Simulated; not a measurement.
Input and command of a calculation (plane waves; scalar-relativistic PAW potentials unless the input names others):

```yaml
crystal:
  lattice:
    - [7.462077133, 7.462077133, 7.462077133]
    - [-7.462077133, 7.462077133, -7.462077133]
    - [-7.462077133, -7.462077133, 7.462077133]
  atoms:
    - { symbol: Ag, position: [0.75, 0.0, 0.0], spin: 0.091 }
    - { symbol: K, position: [0.75, 0.7520479017, 0.2537685566] }
    - { symbol: K, position: [0.0037685566, 0.7520479017, 0.0] }
    - { symbol: K, position: [0.75, 0.5, 0.5] }
    - { symbol: K, position: [-0.0020479017, 0.501720655, 0.2479520983] }
    - { symbol: K, position: [0.25, 0.5, 0.0] }
    - { symbol: K, position: [0.75, 0.2537685566, 0.7520479017] }
    - { symbol: K, position: [-0.0020479017, 0.2479520983, 0.501720655] }
    - { symbol: K, position: [0.251720655, 0.2479520983, 0.2479520983] }
    - { symbol: K, position: [0.5020479017, 0.2537685566, 0.0] }
    - { symbol: K, position: [0.0037685566, 0.0, 0.7520479017] }
    - { symbol: K, position: [0.25, 0.0, 0.5] }
    - { symbol: K, position: [0.5020479017, 0.0, 0.2537685566] }
    - { symbol: K, position: [0.248279345, 0.7462314434, 0.7462314434] }
    - { symbol: K, position: [0.4962314434, 0.7462314434, 0.498279345] }
    - { symbol: K, position: [0.4962314434, 0.498279345, 0.7462314434] }
    - { symbol: K, position: [0.2592535502, 0.0, 0.0] }
    - { symbol: K, position: [0.25, 0.75, 0.25] }
    - { symbol: K, position: [0.515426708, 0.765426708, 0.0], spin: 0.091 }
    - { symbol: K, position: [0.2407464498, 0.4907464498, 0.4907464498] }
    - { symbol: K, position: [0.5, 0.5, 0.25] }
    - { symbol: K, position: [0.75, 0.5092535502, 0.0] }
    - { symbol: K, position: [0.25, 0.25, 0.75] }
    - { symbol: K, position: [0.5, 0.25, 0.5] }
    - { symbol: K, position: [0.75, 0.234573292, 0.234573292], spin: 0.091 }
    - { symbol: K, position: [-0.015426708, 0.234573292, 0.0], spin: 0.091 }
    - { symbol: K, position: [0.515426708, 0.0, 0.765426708], spin: 0.091 }
    - { symbol: K, position: [0.75, 0.0, 0.5092535502] }
    - { symbol: K, position: [-0.015426708, 0.0, 0.234573292], spin: 0.091 }
    - { symbol: K, position: [0.75, 0.765426708, 0.765426708], spin: 0.091 }
    - { symbol: K, position: [0.0, 0.75, 0.5] }
    - { symbol: K, position: [0.0, 0.5, 0.75] }
    - { symbol: S, position: [0.4846269398, 0.7346269398, 0.7346269398], spin: 0.091 }
    - { symbol: S, position: [0.4994823456, 0.5023830461, 0.0] }
    - { symbol: S, position: [0.75, 0.5023830461, 0.7494823456] }
    - { symbol: S, position: [0.5029007005, 0.2505176544, 0.2505176544] }
    - { symbol: S, position: [0.75, 0.2653730602, 0.0], spin: 0.091 }
    - { symbol: S, position: [0.0005176544, 0.2505176544, 0.7529007005] }
    - { symbol: S, position: [0.4994823456, 0.0, 0.5023830461] }
    - { symbol: S, position: [0.75, 0.0, 0.2653730602], spin: 0.091 }
    - { symbol: S, position: [0.0153730602, 0.0, 0.0], spin: 0.091 }
    - { symbol: S, position: [0.2523830461, 0.0, 0.7494823456] }
    - { symbol: S, position: [0.75, 0.7494823456, 0.5023830461] }
    - { symbol: S, position: [0.0005176544, 0.7529007005, 0.2505176544] }
    - { symbol: S, position: [0.2523830461, 0.7494823456, 0.0] }
    - { symbol: S, position: [-0.0029007005, 0.4976169539, 0.4976169539] }
    - { symbol: S, position: [0.2476169539, 0.4976169539, 0.2470992995] }
    - { symbol: S, position: [0.2476169539, 0.2470992995, 0.4976169539] }
  host:
    lattice:
      - [0.0, 3.7310385665, 3.7310385665]
      - [3.7310385665, 0.0, 3.7310385665]
      - [3.7310385665, 3.7310385665, 0.0]
    atoms:
      - { symbol: K, position: [0.75, 0.75, 0.75] }
      - { symbol: K, position: [0.25, 0.25, 0.25] }
      - { symbol: S, position: [0.0, 0.0, 0.0] }
total_charge: -1
basis:
  ecutwfc: "30 meV"
  xc_grid: 2
kpoints:
  mp_grid: { grid: [2, 2, 2], shift: [0.5, 0.5, 0.5] }
hamiltonian:
  xc: pbe
scf:
  occupations: { method: gaussian, width: 0.01 }
  max_iter: 50
output:
  forces: true
  eigenvalues: true
magnetization:
  spin_polarized: true
```

```bash
dft run input.yaml --threads 4 --pin off --max-ram 6144MiB --backend cpu --events-out ev --progress --plain --runs-dir out
```

Q: What will the program do with this input?

A: The program refuses it, because of a cutoff in the wrong unit (basis.ecutwfc: 420 → "30 meV"). With the sound run's settings it is accepted.

Abridged log:
```
Error: inconsistent input (basis.ecutwfc, kpoints): the smallest per-k basis holds n_pw = 0 plane waves (k-point 0, counted from 0 among those solved) but the deck needs at least 199 band(s) per channel, and no run solves more bands than the smallest per-k basis has plane waves; raise basis.ecutwfc until the smallest per-k basis, which caps the automatic band count, holds at least 199 plane waves
```